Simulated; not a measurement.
## MgSc: levels with and without spin–orbit coupling

```
Mg Sc
1.0
     3.59645    0.00000    0.00000
     0.00000    3.59645    0.00000
     0.00000    0.00000    3.59645
Mg Sc
1 1
Direct
  0.00000 0.00000 0.00000
  0.50000 0.50000 0.50000
```

Atoms are numbered in the order listed.

The cell is the one relaxed in the Materials Project (mp-1174), not relaxed further here; entries there can be hypothetical.

Spin polarisation is left out, and whether a magnetic state lies lower isn't shown here.

Levels of theory: DFT, PBE, all-electron LAPW, scalar-relativistic; DFT, PBE, all-electron LAPW, Dirac equation with spin-orbit coupling.

Settings: a Γ-centred 11×11×11 k mesh, Fermi–Dirac smearing of 0.03 eV, basis error target 1 meV/atom, no spin polarisation.

Levels between -4 and 1 eV, each run counted from its own valence-band top where it has a gap, else its Fermi level. Scalar levels are listed once for both spins; with the coupling every spinor state is counted. Levels near the edges of the range can cross them.

Task: At M (0.500, 0.500, 0.000) the scalar-relativistic levels are -2.16, -0.40, -0.32 (×2). What are they with spin–orbit coupling?

Result: -2.16 (×2), -0.40 (×2), -0.33 (×2), -0.31 (×2).

Time and hardware: of two timed runs behind this (inputs of 2 atoms), the shorter needed 5.5 s of wall time and the longer 44 s, on one thread (processor not recorded). Launch command: `dft run input.yaml --threads 1 --pin off --max-ram 2048MiB --backend cpu --events-out ev --progress --plain --runs-dir out`. The program was a development build.
